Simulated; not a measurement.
A plane-wave DFT run (scalar-relativistic PAW potentials unless the input names others): input and command.

```yaml
crystal:
  lattice:
    - [0.0, 3.128029937, 3.128029937]
    - [3.128029937, 0.0, 3.128029937]
    - [3.128029937, 3.128029937, 0.0]
  atoms:
    - { symbol: Ba, position: [0.0, 0.0, 0.0] }
    - { symbol: F, position: [0.25, 0.25, 0.25] }
    - { symbol: F, position: [0.75, 0.75, 0.75] }
basis:
  ecutwfc: 500
kpoints:
  mp_grid: { grid: [6, 6, 6] }
hamiltonian:
  xc: r2scan
scf:
  occupations: { method: gaussian, width: 0.02 }
  convergence: { dr2_threshold: 1.0e-16 }
  max_iter: 50
output:
  forces: true
  eigenvalues: true
  stress: true
```

```bash
dft run input.yaml --threads 1 --pin off --max-ram 2560MiB --backend cpu --events-out ev --progress --plain --runs-dir out
```

Abridged log:
```
Basis set: ecut = 500 eV, 1471 PW (Γ), exchange–correlation on 144×144×144 points (64 copies of the dense FFT grid, shifted against one another)
Bands: 16, of which v1, the nominal top of the filled ones, is band 12 counted from 1 (11 counted from 0)
Symmetry: 48 space group operations
k-points: 16 of 216
SCF iter   1: F=—  HF=-7590.630644 eV  |F-HF|=—  |Δ(HF+E_count)|=         —  Δρ=9.05e-3  dr2=5.42e-2  dr2_τ=6.09e-2  ethr=1.77e-3  ⟨swp⟩=7.9  Hψ=1820  notcnv=0
SCF iter   2: F=—  HF=-7590.714769 eV  |F-HF|=—  |Δ(HF+E_count)|=   8.41e-2  Δρ=6.68e-3  dr2=1.03e-2  dr2_τ=2.40e-3  ethr=2.26e-4  ⟨swp⟩=3.0  Hψ=686  notcnv=0
SCF iter   3: F=—  HF=-7590.712221 eV  |F-HF|=—  |Δ(HF+E_count)|=   2.55e-3  Δρ=1.65e-3  dr2=7.45e-4  dr2_τ=1.57e-4  ethr=4.31e-5  ⟨swp⟩=2.9  Hψ=492  notcnv=0
SCF iter   4: F=—  HF=-7590.712131 eV  |F-HF|=—  |Δ(HF+E_count)|=   8.98e-5  Δρ=3.43e-4  dr2=2.15e-5  dr2_τ=5.49e-6  ethr=3.10e-6  ⟨swp⟩=2.0  Hψ=464  notcnv=0
SCF iter   5: F=—  HF=-7590.712140 eV  |F-HF|=—  |Δ(HF+E_count)|=   8.80e-6  Δρ=2.67e-5  dr2=2.52e-7  dr2_τ=3.94e-8  ethr=8.94e-8  ⟨swp⟩=2.0  Hψ=448  notcnv=0
SCF iter   6: F=—  HF=-7590.712140 eV  |F-HF|=—  |Δ(HF+E_count)|=   2.17e-7  Δρ=3.48e-6  dr2=4.13e-9  dr2_τ=5.01e-10  ethr=1.05e-9  ⟨swp⟩=3.0  Hψ=527  notcnv=0
SCF iter   7: F=—  HF=-7590.712140 eV  |F-HF|=—  |Δ(HF+E_count)|=  5.88e-10  Δρ=7.01e-7  dr2=2.34e-10  dr2_τ=1.78e-11  ethr=1.72e-11  ⟨swp⟩=2.1  Hψ=422  notcnv=0
SCF iter   8: F=—  HF=-7590.712140 eV  |F-HF|=—  |Δ(HF+E_count)|=  9.09e-13  Δρ=1.09e-7  dr2=5.73e-12  dr2_τ=3.24e-13  ethr=9.75e-13 (applied; sched 1.00e-12)  ⟨swp⟩=2.1  Hψ=360  notcnv=0
SCF iter   9: F=—  HF=-7590.712140 eV  |F-HF|=—  |Δ(HF+E_count)|=  6.37e-12  Δρ=1.07e-8  dr2=3.89e-14  dr2_τ=2.60e-15  ethr=2.39e-14 (applied; sched 1.00e-12)  ⟨swp⟩=2.0  Hψ=375  notcnv=0
SCF iter  10: F=—  HF=-7590.712140 eV  |F-HF|=—  |Δ(HF+E_count)|=  3.64e-12  Δρ=1.02e-9  dr2=2.69e-16  dr2_τ=4.13e-17  ethr=1.62e-16 (applied; sched 1.00e-12)  ⟨swp⟩=2.0  Hψ=424  notcnv=0
SCF iter  11: F=-7590.712140 eV  HF=-7590.712140 eV  |F-HF|=0.00e0  |Δ(HF+E_count)|=    0.00e0  Δρ=1.31e-10  dr2=7.01e-18  dr2_τ=1.18e-18  ethr=1.00e-12  ⟨swp⟩=2.7  Hψ=534  notcnv=0
SCF 1 converged in 11 iterations: F = -7590.712140 eV  dr2 = 7.01e-18
SCF converged after 11 iterations
Free energy (F): -7590.712140 eV
Harris-Foulkes:  -7590.712140 eV  (|F-HF|=0.00e0)
Internal energy: -7590.712140 eV  (E = F + TS)
E sigma→0 (E₀):  -7590.712140 eV
Fermi energy:    6.001902 eV
--- Forces (eV/Å), atoms counted from 1 ---
  atom   1  Ba     0.00000000     0.00000000     0.00000000
  atom   2  F      0.00000000     0.00000000     0.00000000
  atom   3  F      0.00000000     0.00000000     0.00000000
--- Stress (GPa, compression-positive) ---
       -1.683062       0.000000       0.000000
        0.000000      -1.683062       0.000000
        0.000000       0.000000      -1.683062
  P = ⅓ Tr σ = -1.6831 GPa (-16.831 kbar)
```

One setting here is needlessly strict: a threshold far tighter than needed (scf.convergence.dr2_threshold: not typed → 1e-16). It leaves the result as it was and can only cost iterations: the run converged in 11 SCF iterations (reference: 6) with an energy at zero smearing within 0.01 meV/atom of the reference's, pressure -1.68 GPa, largest force 0.000 eV/Å, gap on the mesh 7.30 eV. A reference run from the same start on usual settings converged with pressure -1.68 GPa, largest force 0.000 eV/Å, gap on the mesh 7.30 eV.

The run took 3.9 s on 1 thread of Arm Neoverse V2 (shared host), peak memory 0.49 GiB.